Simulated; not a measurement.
## Band alignment of van der Waals layers

Plane-wave DFT, PBE (D3 dispersion in the geometry where needed), scalar-relativistic PAW potentials, cutoff 420 eV, no spin-orbit coupling; no spin polarisation. Each layer was relaxed alone in vacuum; layers built from a prototype may never have been made or may have a lower form. Levels count down from the vacuum level.

```csv
layer,valence top (eV),conduction bottom (eV)
"ZnSe (P4/nmm as a slab, built from a prototype)",5.90,3.57
P (Pmna as a slab),4.92,4.19
SnO (P4/nmm as a slab),5.40,2.36
"HfS₂ (P-3m1 as a slab, built from a prototype)",6.34,5.13
```

**Question.** Line the vacuum levels up. What type is each pair, where do electrons and holes collect, and what gap is left across the pair?

**Answer.**
| pair | type | electrons | holes | highest valence top to lowest conduction bottom (eV) |
| --- | --- | --- | --- | --- |
| ZnSe / P | I (straddling) | P | P | 0.73 |
| ZnSe / SnO | II (staggered) | ZnSe | SnO | 1.83 |
| ZnSe / HfS₂ | II (staggered), close call | HfS₂ | ZnSe | 0.77 |
| P / SnO | I (straddling) | P | P | 0.73 |
| P / HfS₂ | III (broken) | HfS₂ | P | -0.21 |
| SnO / HfS₂ | II (staggered) | HfS₂ | SnO | 0.27 |

Electrons fall to the conduction band that lies deepest under vacuum, holes rise to the shallowest valence band. Type II parts the carriers (detectors, tunnel transistors once the gap left is small), type I gathers them (emitters), and in type III charge moves over until a dipole builds up, so the rule fails there. It holds best for weak coupling; no stack was computed, and quasiparticle corrections widen the gap of a free layer by about 1 eV or more. That can turn type III into II. A close call has an offset or a gap across the pair under 0.1 eV in size, or puts a carrier in the layer whose edges move out most (as a rule the one with the wider gap) by a margin that the corrections can undo; such pairs can change type.

Spin-orbit coupling, left out, can lift the valence top by a tenth of an eV or more in selenides, tellurides and layers of other heavy elements.

Cost: about 5.8 core-minutes for the runs cited, on Arm Neoverse V2, Intel Xeon Processor @ 2.70GHz, Intel Xeon 6975P-C (Granite Rapids) and other processors (shared hosts).